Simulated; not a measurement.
NbRu (Pm-3m), a vibration from a frozen displacement

The calculation used an electronic-structure code, DFT r2SCAN, scalar-relativistic, plane waves, PAW. Settings: plane waves to 500 eV, k-mesh 16×16×16 (Γ-centred), Gaussian smearing 0.15 eV. No spin polarisation. Energies are free energies at this smearing, counted from the undisturbed cell; pressure is positive in compression.

Zero of the scan (as given, not relaxed at this level; it stands at -5.5 GPa, and it needn't be the usual structure):

```yaml
crystal:
  lattice:
    - [3.18400, 0.00000, 0.00000]
    - [0.00000, 3.18400, 0.00000]
    - [0.00000, 0.00000, 3.18400]
  atoms:
    - { symbol: Nb, position: [0.00000, 0.00000, 0.00000] }
    - { symbol: Ru, position: [0.50000, 0.50000, 0.50000] }
```

Every Ru atom is moved by x along the Cartesian unit vector (0.577, 0.577, 0.577); the cell and all other atoms stay fixed. The cell's volume is 32.28 Å³; the moved atoms weigh 101.070 u together and the others 92.906 u.

```
  x (Å)  ΔE (meV/cell) total force on the moved atoms along the move (eV/Å) pressure (GPa)
-0.1000          11.67                                                0.2499         -4.8833
-0.0500           2.77                                                0.1131         -5.3435
 0.0000           0.00                                                0.0000         -5.4949
 0.0750           6.37                                               -0.1770         -5.1531
```

Problem. What frequency belongs to this motion?

Solution. The force constant is k = −dF/dx = 2.301 eV/Å², from the parabola through x = -0.0500, 0 and 0.0750. In every cell the moved atoms swing against the rest, so the mass is μ = m₁m₂/(m₁ + m₂) = 48.408 u, and ν̃ = 521.5 cm⁻¹ × √(|k|/μ) = 114 cm⁻¹, at this cell's pressure of -5.5 GPa. Steps this long are already anharmonic: the energies of the same points give k = 2.244 eV/Å², so the harmonic k is uncertain by that gap or more. To first order in x, and within 1 %, the force on every atom lies along the move and, within each of the two groups, in proportion to the atom's mass, so this is itself a mode at the zone centre of this cell.

Problem. How far does the harmonic law reach?

Solution. At x = -0.100 Å, kx²/2 = 11.51 meV against the computed 11.67 meV (+1.4 %): the well is still close to harmonic there.

In a metal these slopes depend on the k mesh and the smearing.

Time and hardware: 4 of the runs behind this (r2SCAN single point; inputs of 2 atoms) took 14 to 39 s of wall time each, on one thread of Arm Neoverse V1 (where recorded). Some hosts were shared, and the program was a development build.
